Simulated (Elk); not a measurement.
Crystal: CuI (Marshite).

```xyz
2
Lattice="0.0000 3.0315 3.0315 3.0315 0.0000 3.0315 3.0315 3.0315 0.0000" Properties=species:S:1:pos:R:3 pbc="T T T"
I     0.0000    0.0000    0.0000
Cu    4.5473    4.5473    4.5473
```

Base run:

```yaml
Program: Elk 11.2.3 (patched build)
Functional: TB-mBJ
Potentials_or_basis: APW+lo
rgkmax: 8
k_mesh: 8 × 8 × 8
Occupations: fermi-dirac, width 0.05 eV
Spin: no spin polarisation
```

Its results: band gap on the k mesh 2.27 eV, direct.

Question: The run is repeated on the same cell with these changes: functional from TB-mBJ to LDA. What comes out?

Answer: Band gap on the k mesh 0.94 eV, direct.

Caveats: spin-orbit coupling is left out, which moves the levels of the heavy elements; some core charge leaks from the spheres; this is a model potential without an energy functional, so only levels have meaning (some runs).

Wall time of the runs with 2 atoms in the input: LDA band structure, 34 s; TB-mBJ band structure, 5 min. They ran on 2 threads of Arm Neoverse V1. Launch command: `OMP_NUM_THREADS=2 elk`. Each time covers all that its run computed. The hosts were shared with other jobs.
